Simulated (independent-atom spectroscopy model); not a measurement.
**K₂P₃: core-loss edges**

Material: K₂P₃, density 1.982 g/cm³ (from a DFT-relaxed cell). Simulated for a thin specimen: atoms × partial cross section (first Born approximation, Dirac-Hartree-Slater continuum), single scattering, no white lines or giant resonances. The tabulated P 2p energy lies about 5 eV above that of elemental phosphorus, near the values of phosphates. Listed are K, p, d and f edges from 35 to 3200 eV; where a pair is split by more than 0.35 of the window only the lower edge is given, and overlap of windows is ignored.

Conditions: 100 keV beam, collection semi-angle 20 mrad, window 100 eV.

| edge (eV) | assignment | relative intensity | cross section (b) |
| --- | --- | --- | --- |
| 135 | P L2,3 | 100.0 | 92000 |
| 295 | K L2,3 | 20.6 | 28500 |
| 2146 | P K | 0.059 | 54.2 |

Task: How do the shares of the listed intensity compare with the atomic fractions?

Result: P: 82.9 % of the intensity, 60.0 % of the atoms; K: 17.1 % of the intensity, 40.0 % of the atoms. Partial cross sections fall steeply with edge energy.
